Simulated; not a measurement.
Rb3Sb2Au3 single point

Input file of the program:

```yaml
crystal:
  lattice:
    - [3.246719, 5.62348, 0.0]
    - [-3.246719, 5.62348, 0.0]
    - [-3.246719, 1.87449, 7.286599]
  atoms:
    - { symbol: Rb, position: [0.5, 0.0, 0.5] }
    - { symbol: Rb, position: [0.0813, 0.8374, 0.2439] }
    - { symbol: Rb, position: [0.9187, 0.1626, 0.7561] }
    - { symbol: Au, position: [0.5, 0.5, 0.0] }
    - { symbol: Au, position: [0.0, 0.5, 0.0] }
    - { symbol: Au, position: [0.5, 0.0, 0.0] }
    - { symbol: Sb, position: [0.2471, 0.5058, 0.7413] }
    - { symbol: Sb, position: [0.7529, 0.4942, 0.2587] }
  symmetry: { tolerance: 0.0003 }
kpoints:
  mp_grid: { grid: [5, 5, 5], shift: [0, 0, 0] }
magnetization:
  spin_polarized: false
scf:
  occupations: { method: fermi_dirac, width: 0.0263 }
  lower_state_search: "off"
  max_iter: 200
hamiltonian:
  pseudopotentials: { kind: paw }
  xc: r2scan
basis:
  ecutwfc: 500
  fft_grid_basis: typed
output:
  forces: true
  stress: true
  eigenvalues: true
  bader: true
  populations: true
  elf: true
  write_potential: true
  volumetric_format: npy
  dos:
    e_range: [-12, 8]
    de: 0.05
    projected: { site_lists: { Au: [Au], Rb: [Rb], Sb: [Sb] } }
checkpoint:
  read: saved_state
```

The run starts from an earlier solution of this cell. 

Parts of the output:

```
Pseudopotentials: kind: paw
Pseudopotential: Rb, paw, valence charge 9, recommended cutoff 500 eV (meta_gga), Rb.paw
Pseudopotential: Au, paw, valence charge 19, recommended cutoff 500 eV (meta_gga), Au.paw
Pseudopotential: Sb, paw, valence charge 15, recommended cutoff 500 eV (meta_gga), Sb.paw
Functional definition: r2SCAN
  exchange = r2scan_x(k0 = k0, k1 = k1, a1 = a1)
  correlation = r2scan_c
Crystal: 8 atoms, lattice volume = 266.075 Å³
Basis set: ecut = 500 eV, 6753 PW (Γ), exchange–correlation on 192×192×240 points (64 copies of the dense FFT grid, shifted against one another)
Bands: 69, of which v1, the nominal top of the filled ones, is band 57 counted from 1 (56 counted from 0)
Symmetry: 12 space group operations
Space group: R-3m (ITA 166), of the structure as read, at distance tolerance 1.9e-3 Å
k-points: 19 of 125
Initial density: read from a saved state, or passed on in memory by an earlier SCF of this step, an earlier step, the calling program or the single point that the run made first
Functional: x = r2scan, c = r2scan; τ floored in thin density (d = 2e-4 eV/Å³)
Free energy (F): -62327.1548 eV
Harris-Foulkes:  -62327.1548 eV  (|F-HF|=4.27e-9)
Internal energy: -62327.1548 eV  (E = F + TS)
E sigma→0 (E₀):  -62327.1548 eV
Fermi energy:    8.3945 eV
--- Per-component energies (eV) ---
  E_band       = -1920.5199
  E_kinetic    = 2813.4606
  E_local      = -16866.5119  (includes V_loc(G=0)·N_el)
  E_nonlocal   = 1469.2430
  E_hartree    = 7201.4581
  E_xc         = -1284.4807
  E_vxc        = -1583.1769  (∫ρ·V_xc dr)
  E_paw        = -46305.3582  (= ΣΔE_a)
  E_vpaw       = -2259.9133  (= ΣTr[D̂ρ^β])
  E_aug_tail   = 0.0022  (compensation charges beyond the density's cutoff)
  E_vtau       = 103.4694  (kinetic-family band-sum trace: ∫τ·v_τ [+ j·A + Jᵃ·Aᵃ] dr)
  E_ewald      = -9355.0102
  E_core_change = 0.0423  (= ΣΔE_core)
  E_smearing   =  0.0000  (= −TS)
--- Stress (GPa, compression-positive) ---
        0.4040       0.0000       0.0000
        0.0000       0.4040       0.0000
        0.0000       0.0000       0.4758
  P = ⅓ Tr σ = 0.4279 GPa (4.279 kbar)
--- Löwdin populations: 8 sites ---
  site symbol       q [e]
     0     Rb      8.3140
     1     Rb      8.3534
     2     Rb      8.3534
     3     Au     18.9020
     4     Au     18.9020
     5     Au     18.9020
     6     Sb     15.9073
     7     Sb     15.9073
  spilling = 0.0040 (of n_electrons = 114.0000)
--- Bader charges: 8 sites ---
  site symbol  charge [e]  shift [e]
     0     Rb      0.8007     0.0000
     1     Rb      0.7633     0.0000
     2     Rb      0.7633     0.0000
     3     Au     -0.5346     0.0008
     4     Au     -0.5346     0.0008
     5     Au     -0.5346     0.0008
     6     Sb     -0.3619     0.0011
     7     Sb     -0.3618     0.0011
```

Absolute energies hang on the potentials; compare differences alone.

Origin: a database entry at a rescaled volume.

The run behind this (8 atoms in its input) took 1.9 min of wall time on one thread (processor not recorded). The program was a development build.
